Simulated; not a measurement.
# ZrCl₂ (R3m), axial (c/a) deformation path

Level of theory: DFT PBEsol, scalar-relativistic, plane waves, PAW. Settings: plane waves to 420 eV, k-mesh 12×12×12 (Γ-centred), Gaussian smearing 0.05 eV. No spin polarisation. Energies are free energies at this smearing, counted from the undisturbed cell; pressure is positive in compression.

Zero of the scan (as given, not relaxed at this level; it stands at -1.0 GPa, and it needn't be the usual structure):

```
Zr Cl
1.0
     1.69100    0.97630    6.46000
    -1.69100    0.97630    6.46000
     0.00000   -1.95260    6.46000
Zr Cl
1 2
Direct
  0.00000 0.00000 0.00000
  0.57900 0.57900 0.57900
  0.75400 0.75400 0.75400
```

The cell holds layers and no dispersion correction was added, so their binding is poorly described.

At fixed volume and fractional coordinates, lengths along (0.000, 0.000, 1.000) are scaled against those across it; ρ is that ratio over its starting value.

| ρ | ΔE (meV/atom) | pressure (GPa) | gap on the mesh (eV) |
| --- | --- | --- | --- |
| 0.850 | ? | ? | 0.88 |
| 0.920 | 30.2 | -1.1 | 1.07 |
| 1.000 | 0.0 | -1.0 | 0.90 |
| 1.100 | 28.3 | -0.7 | 0.49 |
| 1.200 | 122.0 | -0.1 | 0.14 |

Give the withheld values.

ΔE (meV/atom) at ρ = 0.850: 104.0; pressure (GPa) at ρ = 0.850: -0.9.

Time and hardware: 5 of the runs behind this (PBEsol single point; inputs of 3 atoms) took 17 to 20 s of wall time each (median 18 s), on one thread (processor not recorded). The program was a development build.
